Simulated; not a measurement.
A crystal relaxed with r2SCAN has space group P-3m1 (No. 164) and a = 4.478 Å, c = 7.448 Å.

```
atom  site       x       y       z
  Xx    1a  0.0000  0.0000  0.0000
  Cd    2d  0.3333  0.6667  0.6319
  As    2d  0.6667  0.3333  0.7488
```

r2SCAN gives a direct gap of 0.67 eV at Γ. HSE06 gives a direct gap of 0.87 eV at Γ. PBE gives a direct gap of 0.18 eV at Γ. Meshes: r2SCAN 6×6×4, HSE06 6×6×2, PBE 6×6×4.

Question: Which element is Xx?
A. Ca
B. Mg
C. Be
D. Sr

Answer: D. Xx is Sr: a 5-atom cell of SrCd2As2 (P-3m1) from a materials database. Sr has 6 As at 3.19 Å; Cd has 4 As at 2.73–2.84 Å; As has 4 Cd at 2.73–2.84 Å and 3 Sr at 3.19 Å.

(Simulation; spin polarisation is off.)

The runs are scalar-relativistic, without spin-orbit coupling.

The meshes of the hybrids are coarse, so their gaps aren't converged to the digits shown.

Time and hardware: 6 timed runs behind this (inputs of 5 atoms) needed 5.2 to 75 s of wall time each (median 15 s), on 4 threads of Arm Neoverse V2. The hosts were shared, so the times are rough. The program was a development build.
